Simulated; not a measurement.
## In$_{2}$Se$_{3}$: experiment and calculation

**The experiment to reproduce.**

From “Characterization, optical properties and electron(exciton)-phonon interaction in bulk In2Se3 crystals and InSe nanocrystals in In2nSe3 confinement”, 2018, arxiv:1802.02781, for a bulk crystal of In2Se3 at 300 K: lattice constant a 4.05 Å; lattice constant c 28.77 Å.

The runs below are set against these values where they give the same quantity.

All numbers below come from an electronic-structure code, DFT PBE+D3(BJ), scalar-relativistic, plane waves, PAW.

Plane waves to 420 eV, a k mesh through Γ of 12×12×12 on the computed 5-atom cell and Gaussian smearing (0.10 eV); no spin polarisation.

Relaxed structure, symmetry kept:

```
In Se
1.0
     2.02337    1.16819    9.61165
    -2.02337    1.16819    9.61165
     0.00000   -2.33639    9.61165
In Se
2 3
Direct
  0.71294 0.71294 0.71294
  0.25370 0.25370 0.25370
  0.79836 0.79836 0.79836
  0.54200 0.54200 0.54200
  0.99599 0.99599 0.99599
```

```json
{
  "Space group": "R3m (No. 160)",
  "Volume per atom": "27.26 Å³",
  "Kohn–Sham band gap": "none (metal)",
  "Density of states at the Fermi level": "2.50 states/eV per cell",
  "Löwdin character within 0.5 eV of the Fermi level": "Se 4p 70 %, In 5p 14 %, In 5s 13 %",
  "Bader charges (e)": "In (1 in the cell) 0.89, In (1 in the cell) 0.87, Se (1 in the cell) -0.41, Se (1 in the cell) -0.53, Se (1 in the cell) -0.81"
}
```

Against the measured lattice constant a of In2Se3, 4.05 Å (300 K; quoted in the paper above), the calculated 4.047 Å is off by -0.1 %. The measured value has few digits, which limits the comparison. Measured lattice constant c of In2Se3: 28.77 Å (300 K; quoted in the paper above). This calculation gives 28.835 Å (+0.2 %). The calculation is for 0 K without zero-point motion.

Cost: 1 run of about 7.1 core-minutes, on Intel Xeon Platinum 8375C (Ice Lake) (shared hosts).